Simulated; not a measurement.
TiPd2:

```
CELL_PARAMETERS angstrom
-1.63740 1.63740 4.38823
1.63740 -1.63740 4.38823
1.63740 1.63740 -4.38823
ATOMIC_POSITIONS crystal
Pd 0.34314 0.34314 0.00000
Pd 0.65687 0.65687 0.00000
Ti 0.00000 0.00000 0.00000
```

The cell comes from a database or a generator and needn't be the stable form of this composition.

| Item | Value |
| --- | --- |
| Program | unnamed code |
| Task | relaxation of cell and atoms |
| Functional | BLYP |
| Potentials or basis | built-in PAW |
| Cutoff | 420 eV (not typed: the program's choice for these potentials) |
| k mesh | 11 × 11 × 11 |
| Occupations | fermi-dirac, width 0.05 eV |
| Spin | no spin polarisation |

At the start: volume 15.69 Å³/atom.

How do energy, volume and symmetry change on relaxing?

It ends after 6 steps and the volume is 16.38 Å³/atom (+4.4 %); space group I4/mmm (No. 139, to 0.05 Å).

Step by step:
| step | energy change (eV) | largest force (eV/Å) | volume (Å³) |
| --- | --- | --- | --- |
| 1 | 0.0000 | 0.0707 | 47.06 |
| 2 | -0.0071 | 0.1441 | 51.14 |
| 3 | -0.0408 | 0.0423 | 49.32 |
| 4 | -0.0413 | 0.0095 | 49.13 |
| 5 | -0.0413 | 0.0042 | 49.14 |
| 6 | -0.0420 | 0.0041 | 49.14 |

Final structure:
```cif
data_structure
_symmetry_space_group_name_H-M 'P 1'
_symmetry_Int_Tables_number 1
_cell_length_a 5.0243
_cell_length_b 5.0243
_cell_length_c 5.0243
_cell_angle_alpha 141.330
_cell_angle_beta 141.330
_cell_angle_gamma 55.839
_cell_volume 49.14
loop_
_atom_site_label
_atom_site_type_symbol
_atom_site_fract_x
_atom_site_fract_y
_atom_site_fract_z
_atom_site_occupancy
Pd1 Pd 0.34446 0.34446 0.00000 1
Pd2 Pd 0.65554 0.65554 0.00000 1
Ti1 Ti 0.00000 0.00000 0.00000 1
```

Caveat: the plane-wave basis is chosen anew once the cell has moved, so the energies of steps on either side of that aren't comparable; the PAW data sets come from PBE, with cores solved anew for the run's functional, which leaves a small shift of forces and pressure.

Time and hardware: the BLYP cell relaxation behind this (3 atoms in its input) took 33 s (wall time) on 2 threads of Arm Neoverse V1, with a peak memory of 0.47 GiB. Launch command: `dft run input.yaml --threads 2 --pin off --max-ram 5632MiB --backend cpu --events-out ev --progress --plain --runs-dir out`. The host was shared with other jobs. The program was a development build.
